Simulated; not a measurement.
# Zn₄InGaO₇: Electric field gradients

The cell is a computed structure from the Materials Project (it need not be an observed phase), taken as it stands.

```
Zn In Ga O
1.0
     3.32781    0.00000    0.00000
    -1.66391    2.88197    0.00000
     0.00000    0.00000   33.39609
Zn In Ga O
8 2 2 14
Direct
  0.33333 0.66667 0.90777
  0.66667 0.33333 0.09223
  0.66667 0.33333 0.40777
  0.33333 0.66667 0.59223
  0.00000 0.00000 0.82895
  0.00000 0.00000 0.17105
  0.00000 0.00000 0.32895
  0.00000 0.00000 0.67105
  0.00000 0.00000 0.00000
  0.00000 0.00000 0.50000
  0.33333 0.66667 0.75000
  0.66667 0.33333 0.25000
  0.33333 0.66667 0.96720
  0.66667 0.33333 0.03280
  0.66667 0.33333 0.46720
  0.33333 0.66667 0.53280
  0.00000 0.00000 0.88890
  0.00000 0.00000 0.11110
  0.00000 0.00000 0.38890
  0.00000 0.00000 0.61110
  0.33333 0.66667 0.81001
  0.66667 0.33333 0.18999
  0.66667 0.33333 0.31001
  0.33333 0.66667 0.68999
  0.00000 0.00000 0.75000
  0.00000 0.00000 0.25000
```

Atoms are numbered from 1 in the order listed; like atoms form one site, named after its first atom.

Level of theory: DFT, r2SCAN, plane waves and PAW, scalar-relativistic, 500 eV cutoff, Γ-centred 8×8×1 k-points, Fermi–Dirac smearing 0.02 eV.

V_zz is the principal component of the electric field gradient with the largest magnitude, η = (V_xx − V_yy)/V_zz and C_Q = eQV_zz/h. Directions are in the Cartesian axes of the cell vectors above, for the atom listed; none is given where the gradient is under 0.02 or η is above 0.95.

Task: Which values are expected at the nuclei?

Result: 

```tsv
site	first atom	first shell	V_zz (10²¹ V/m²)	η	direction of V_zz (x, y, z)
Zn1	1	4 O at 1.98–2.02 Å; also 1 O at 3.26 Å	-0.33	0.00	0.00 0.00 1.00
Zn5	5	4 O at 2.00–2.02 Å; also 1 O at 2.64 Å	-0.67	0.00	0.00 0.00 1.00
In	9	6 O at 2.21 Å	6.80	0.00	0.00 0.00 1.00
Ga	11	5 O at 1.92–2.00 Å	-3.88	0.00	0.00 0.00 1.00
O13	13	1 Zn at 1.98 Å, 3 In at 2.21 Å	0.99	0.00	0.00 0.00 1.00
O17	17	4 Zn at 2.00–2.02 Å	-0.39	0.00	0.00 0.00 1.00
O21	21	1 Ga at 2.00 Å, 3 Zn at 2.02 Å; also 1 Zn at 3.26 Å	1.57	0.00	0.00 0.00 1.00
O25	25	3 Ga at 1.92 Å; also 2 Zn at 2.64 Å	-10.92	0.00	0.00 0.00 1.00
```

An axis of threefold or higher order runs through Zn1, Zn5, In, Ga, O13 and O17 and others, so V_zz lies along it and η is zero.

At this cell the r2SCAN pressure is -7 GPa, so with r2SCAN the cell would shrink if it were relaxed. The entry's cell may itself be off. Without spin–orbit coupling (the program notes it for In) the gradients can shift by some per cent, and by up to a factor of two, as the program warns. With these PAW files V_zz is typically within 2 to 3 % of all-electron values, but misses above 10 % occur on Zn.

Hardware: 1 thread of Intel Xeon Platinum 8259CL CPU @ 2.50GHz (Skylake/Cascade Lake) (x86_64; 4 cores open to the job, memory cap 2.5 GiB, no GPU), a shared host with a load of 0.8 a core. Wall time 1.8 min, CPU time 1.8 min, peak memory 1.6 GiB.
